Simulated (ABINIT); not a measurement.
Runs of ABINIT 10.8.3 (patched build) on Mg2Ge. Symmetry: Fm-3m, No. 225, cubic system. The conventional cell has a = 6.378 Å, b = 6.378 Å, c = 6.378 Å, α = 90.00°, β = 90.00°, γ = 90.00°. Ge (site symmetry m-3m) is surrounded by 8 Mg at 2.76 Å. Mg (site symmetry -43m) has 4 Ge at 2.76 Å as nearest neighbours. 

```csv
task,level,potentials or basis,cutoff (eV),fine-grid cutoff,gap on the mesh (eV),pressure (GPa)
band structure,PBEsol,JTH PAW PBE v2.0,599,1197.3 eV,0.23,-0.6
band structure,PBE,JTH PAW PBE v2.0,599,1197.3 eV,0.29,(b)
band structure,LDA,JTH PAW LDA v2.0,599,1197.3 eV,0.28,-2.4
band structure,TB-mBJ,JTH PAW LDA v2.0,707,1306.15 eV,0.69,-
band structure,r2SCAN,JTH PAW PBE v2.0,707,1306.15 eV,0.59,(a)
```

Alike in all rows: no spin polarisation; cell as given; k mesh 7 × 7 × 7; smearing fermi-dirac 0.05 eV.

Question: Estimate the missing entries.

Answer: (a) -0.3; (b) 0.8.

Caveats: the mesh misses the band edges, which the band path finds closer together; the PAW data sets were made with another functional, which shifts forces and pressure a little (some runs); the constant c of TB-mBJ comes from the pseudo density here, which moves gaps by up to 0.3 eV between sets of potentials (some runs).

A k mesh can miss the band edges, and the runs leave out spin-orbit coupling on Ge.

Wall-clock times with 3 atoms in the input: LDA band structure, 1.7 min; PBE band structure, 1.8 min; PBEsol band structure, 1.9 min; r2SCAN band structure, 8.1 min; TB-mBJ band structure, 28 min. They ran on one thread of AMD EPYC 7R43 (Zen 3) or Arm Neoverse V2. Launch command: `abinit run.abi > log 2>&1`. This isn't a like-for-like benchmark. The hosts were shared with other jobs.
